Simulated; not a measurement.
Crystal: Li2Se.

```
Se Li
1.0
     0.00000    3.00250    3.00250
     3.00250    0.00000    3.00250
     3.00250    3.00250    0.00000
Se Li
1 2
Direct
  0.00000 0.00000 0.00000
  0.75000 0.75000 0.75000
  0.25000 0.25000 0.25000
```

Base run:

| Property | Result |
| --- | --- |
| Program | unnamed code |
| Functional | r2SCAN |
| Potentials or basis | all-electron LAPW, scalar-relativistic |
| Cutoff | 150 eV (chosen from the basis error) |
| Basis error allowed | 0.002 eV/atom |
| k mesh | 8 × 8 × 8 |
| Occupations | fermi-dirac, width 0.05 eV |
| Spin | no spin polarisation |

Its results: band gap on the k mesh 3.49 eV, indirect (least direct gap 4.06 eV); pressure -0.3 GPa.

Task: The run is repeated on the same cell with these changes: functional from r2SCAN to LDA. What comes out?

Result: Band gap on the k mesh 2.81 eV, indirect (least direct gap 3.19 eV); pressure -2.6 GPa.

r2SCAN gives the wider gap, since meta-GGAs in the generalised Kohn-Sham scheme recover part of the derivative discontinuity.

Wall time of the runs with 3 atoms in the input: r2SCAN band structure, 3.6 s; LDA band structure, 3.8 s. They ran on 2 threads of Intel Xeon Platinum 8375C (Ice Lake). This isn't a like-for-like benchmark. The hosts were shared, so the times are rough. The program was a development build.
